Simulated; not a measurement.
## Where the states of YHg lie

```cif
data_structure
_symmetry_space_group_name_H-M 'Pm-3m'
_symmetry_Int_Tables_number 221
_cell_length_a 3.6820
_cell_length_b 3.6820
_cell_length_c 3.6820
_cell_angle_alpha 90.000
_cell_angle_beta 90.000
_cell_angle_gamma 90.000
_cell_volume 49.92
loop_
_atom_site_label
_atom_site_type_symbol
_atom_site_symmetry_multiplicity
_atom_site_Wyckoff_symbol
_atom_site_fract_x
_atom_site_fract_y
_atom_site_fract_z
_atom_site_occupancy
Y1 Y 1 b 0.50000 0.50000 0.50000 1
Hg1 Hg 1 a 0.00000 0.00000 0.00000 1
```

The runs use the primitive cell with vectors (3.682, 0.000, 0.000), (0.000, 3.682, 0.000), (0.000, 0.000, 3.682) Å, to which the k mesh refers.

The cell is COD entry 1523310, as deposited and not checked against the literature; nothing was relaxed.

Spin polarisation is left out, and whether a magnetic state lies lower isn't shown here.

Spin–orbit coupling is left out, though it moves levels of the heavy atoms by tenths of an eV or more.

Theory: DFT, PBE, all-electron LAPW, scalar-relativistic.

Settings: a Γ-centred 11×11×11 k mesh, Fermi–Dirac smearing of 0.08 eV, basis error target 0.25 meV/atom, no spin polarisation.

States per eV and cell, averaged over 0.4 eV, from -7.8 to 4.0 eV, with energies (bin centres) from the Fermi level; empty bins are left out. The partial columns, the largest 5 alone, are projections on Löwdin-orthogonalised atomic shells (those that the program's projection atoms carry: the occupied ones and, for some elements, an empty d or f shell; other empty shells have no column), summed over atoms of an element. Weights on diffuse s and p shells depend on that basis and aren't pure angular character.

```tsv
E (eV)	total	Hg 5d	Y 4d	Hg 6s	Y 5s	Y 4p
-7.7	7.27	6.71	0.22	0.14	0.17	0.01
-7.3	15.62	14.92	0.31	0.20	0.13	0.03
-6.9	2.60	2.38	0.03	0.11	0.08	0.00
-6.5	0.34	0.05	0.02	0.15	0.11	0.01
-6.1	0.43	0.05	0.04	0.21	0.12	0.01
-5.7	0.56	0.05	0.07	0.31	0.12	0.01
-5.3	0.89	0.09	0.15	0.52	0.11	0.01
-4.9	1.18	0.11	0.31	0.67	0.06	0.01
-4.5	0.71	0.06	0.27	0.36	0.01	0.00
-4.1	0.24	0.01	0.10	0.12	0.00	0.00
-3.7	0.11	0.00	0.05	0.05	0.00	0.00
-3.3	0.11	0.00	0.05	0.03	0.03	0.00
-2.9	0.21	0.00	0.08	0.02	0.09	0.00
-2.5	0.31	0.01	0.12	0.02	0.14	0.00
-2.1	0.49	0.01	0.21	0.03	0.20	0.00
-1.7	1.22	0.02	0.73	0.03	0.30	0.01
-1.3	1.74	0.04	1.01	0.04	0.39	0.01
-0.9	1.13	0.03	0.70	0.04	0.14	0.00
-0.5	1.19	0.02	0.73	0.04	0.05	0.00
-0.1	1.59	0.04	1.14	0.04	0.02	0.01
0.3	2.15	0.05	1.90	0.03	0.00	0.00
0.7	0.83	0.01	0.69	0.04	0.02	0.00
1.1	2.82	0.04	2.30	0.06	0.21	0.00
1.5	2.20	0.03	1.65	0.10	0.18	0.00
1.9	1.82	0.02	1.38	0.04	0.12	0.00
2.3	1.48	0.03	1.03	0.04	0.10	0.00
2.7	1.75	0.04	1.39	0.02	0.05	0.00
3.1	2.74	0.06	2.36	0.02	0.06	0.00
3.5	1.17	0.02	0.96	0.04	0.05	0.00
3.9	1.09	0.01	0.54	0.17	0.10	0.00
```

(1) Which of the resolved shells contributes most within 0.3 eV of the Fermi level?

(2) Where is the centre of the filled Hg 5d states between -14 eV and the top of the filled states?

## Answers

(1) Y 4d, with 81 % of all states there; Hg 5d follows with 2 %.

(2) -7.30 eV from the Fermi level.

Cost: the run behind this (2 atoms in its input) took 38 s of wall time on one thread (processor not recorded). Command: `dft run input.yaml --threads 1 --pin off --max-ram 2048MiB --backend cpu --events-out ev --progress --plain --runs-dir out`. The program was a development build.
